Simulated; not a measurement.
**HfIr3 under strain**

The calculation used an electronic-structure code, DFT PBEsol, scalar-relativistic, plane waves, PAW. Run with 420 eV cutoff, 14×14×14 k-mesh, Gaussian smearing of 0.10 eV, no spin polarisation.

Starting point, cell and atoms relaxed:

```
CELL_PARAMETERS angstrom
3.92368 0.00000 0.00000
0.00000 3.92368 0.00000
0.00000 0.00000 3.92368
ATOMIC_POSITIONS crystal
Hf 0.00000 0.00000 0.00000
Ir 0.00000 0.50000 0.50000
Ir 0.50000 0.00000 0.50000
Ir 0.50000 0.50000 0.00000
```

Deformation: all cell vectors scaled alike, the atoms relaxed, all within the symmetry that the strain leaves. Energies are extrapolated to zero smearing.

Spin–orbit coupling is left out, which can shift energies with elements as heavy as these.

**Question.** Give the structure at -3.0 %.

**Answer.**
```
CELL_PARAMETERS angstrom
3.80597 0.00000 0.00000
0.00000 3.80597 0.00000
0.00000 0.00000 3.80597
ATOMIC_POSITIONS crystal
Hf 0.00000 0.00000 0.00000
Ir 0.00000 0.50000 0.50000
Ir 0.50000 0.00000 0.50000
Ir 0.50000 0.50000 0.00000
```
Space group Pm-3m (221), 130.2 meV/atom over the relaxed crystal.

Cost: 7 runs of about 1.2 core-minutes in all, on Intel Xeon Platinum 8488C (Sapphire Rapids) (shared hosts).